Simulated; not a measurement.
**HfC: a single-point run**

Aim: a sound single-point run of HfC. The structure is shown as the input types it.

Computed with an electronic-structure code (DFT, PBEsol, PAW with the program's default frozen-core files, scalar-relativistic, unless a step's input says otherwise).

### 1 Starting point

It takes space group I4mm (No. 107, tetragonal). Conventional cell: a = 3.288 Å, b = 3.288 Å, c = 4.650 Å, α = 90.00°, β = 90.00°, γ = 90.00°. Hf (site symmetry 4mm) has 5 C at 2.05 to 2.34 Å as nearest neighbours. C (site symmetry 4mm) is surrounded by 5 Hf at 2.05 to 2.34 Å.

As a file:

```
CELL_PARAMETERS angstrom
0.00000 2.32500 2.32500
2.32500 0.00000 2.32500
2.32500 2.32500 0.00000
ATOMIC_POSITIONS crystal
Hf 0.47000 0.47000 0.53000
C 0.03000 0.03000 0.97000
```

### 2 Input and run

input.yaml

```yaml
crystal:
  lattice:
    - [0.0, 2.325, 2.325]
    - [2.325, 0.0, 2.325]
    - [2.325, 2.325, 0.0]
  atoms:
    - { symbol: Hf, position: [0.47, 0.47, 0.53] }
    - { symbol: C, position: [0.03, 0.03, -0.03] }
kpoints:
  mp_grid: { grid: [11, 10, 12] }
scf:
  occupations: { method: fermi_dirac, width: 0.05 }
  max_iter: 75
hamiltonian:
  xc: pbesol
  pseudopotentials: { kind: paw }
output:
  forces: true
  stress: true
  eigenvalues: true
  efg: { contact_densities: true }
  populations: true
```

Started as:

```
$ dft run input.yaml --threads 1 --pin off --max-ram 2048MiB --backend cpu --events-out ev --progress --plain --runs-dir out
```

What happens when this is run?

The program finished normally, with warnings (gradients without spin orbit, symmetry narrowed by mesh). It gives a largest force of 2.8 eV/Å, which is large; a structure far from rest gives such values too, whatever the setting.

Look at the input: kpoints.mp_grid.grid is [11, 10, 12]. The mesh has lower symmetry than the crystal, so equivalent directions are sampled differently.

To check: set kpoints.mp_grid.grid to [11, 11, 11].

Run times: of two timed runs behind this (inputs of 2 atoms), the shorter took 4.1 s of wall time and the longer 43 s, on one thread of Arm Neoverse V1. The hosts were shared, and the program was a development build.
